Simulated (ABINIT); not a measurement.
Crystal: CsBr.

```xyz
2
Lattice="4.3256 0.0000 0.0000 0.0000 4.3256 0.0000 0.0000 0.0000 4.3256" Properties=species:S:1:pos:R:3 pbc="T T T"
Cs    0.0000    0.0000    0.0000
Br    2.1628    2.1628    2.1628
```

The cell comes from a database or a generator and needn't be the stable form of this composition.

| Property | Result |
| --- | --- |
| Program | ABINIT 10.8.3 (patched build) |
| Task | single point |
| Functional | PBE |
| Potentials or basis | JTH PAW PBE v2.0 |
| Cutoff | 544 eV |
| k mesh | 6 × 6 × 6 |
| Occupations | fermi-dirac, width 0.05 eV |
| Spin | no spin polarisation |

On this cell: pressure 0.5 GPa; largest force zero by symmetry; band gap on the k mesh 4.41 eV, indirect (least direct gap 4.41 eV).

The same run follows on a disturbed copy (atoms moved at random, drawn with an rms of 0.05 Å):

```
Cs Br
1.0
     4.32562    0.00000    0.00000
     0.00000    4.32562    0.00000
     0.00000    0.00000    4.32562
Cs Br
1 1
Cartesian
  0.0586 -0.0119 0.0051
  2.1945 2.1619 2.1507
```

Problem. What changes?

Solution. The energy moves by +0.1 meV/atom; pressure 0.5 GPa; largest force 0.026 eV/Å; band gap on the k mesh 4.41 eV, indirect (least direct gap 4.42 eV).

Forces in eV/Å, atoms in the order of the input:
```
Cs  -0.022  0.006 -0.012
Br   0.022 -0.006  0.012
```

Caveats: spin-orbit coupling is left out, which moves the levels of the heavy elements.

Time and hardware: of two timed runs behind this (PBE single point; inputs of 2 atoms), the shorter took 24 s of wall time and the longer 2 min, on one thread of Arm Neoverse N1. Launch command: `abinit run.abi > log 2>&1`. The hosts were shared with other jobs, which can slow a run.
